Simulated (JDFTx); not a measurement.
## BaO under changes of volume

One of the cells (20.797 Å³/atom); the others are scaled copies at fixed shape and fractional positions:

```
Ba O
1.0
     0.00000    2.75000    2.75000
     2.75000    0.00000    2.75000
     2.75000    2.75000    0.00000
Ba O
1 1
Direct
  0.00000 0.00000 0.00000
  0.50000 0.50000 0.50000
```

- Program: JDFTx 1.7.0 (patched build)
- Functional: LDA
- Potentials or basis: PseudoDojo-SR-LDA-0.4.1-standard
- Cutoff: 1143 eV
- Density cutoff: 9143 eV
- k mesh: 8 × 8 × 8
- Occupations: fermi-dirac, width 0.05 eV
- Spin: no spin polarisation

```csv
volume (Å³/atom),energy over the lowest point (meV/atom),pressure (GPa),gap on the mesh (eV)
19.549,6.86,3.3,1.54
19.965,0.97,1.3,1.64
20.381,0.00,-0.5,1.72
20.797,?,?,?
21.213,10.77,-3.5,1.87
21.629,21.59,-4.8,1.94
22.045,35.52,-5.9,2.00
```

Problem. What does the run at 20.797 Å³/atom give?

Solution. Energy over the lowest point 3.43 meV/atom; pressure -2.1 GPa; gap on the mesh 1.80 eV.

Worked out: A Birch-Murnaghan fit of order 3 (a polynomial in V^(-2/3)) to the other rows has its minimum at 20.26 Å³/atom with B0 = V·E''(V) = 85 GPa and B' = 4.6. It gives 3.43 meV/atom at 20.797 Å³/atom, against the run's 3.43, and -dE/dV = -2.1 GPa, against -2.1. A parabola through the other rows of the gap, of slope 3.78 eV per unit of ln V (its deformation potential) there, gives 1.80 eV, against the run's 1.80.

Energies are extrapolated to zero smearing.

Caveats: this release of the barium file is off; spin-orbit coupling is left out, which moves the levels of the heavy elements.

A mesh can miss the band edges.

Timing: 7 timed runs behind this (LDA equation of state; inputs of 2 atoms) needed 3.1 to 3.6 min of wall time each (median 3.4 min), on one thread of Arm Neoverse N1. Launch command: `jdftx -c 1 -i BaO.in -o BaO.out`. The hosts were shared with other jobs, which can slow a run.
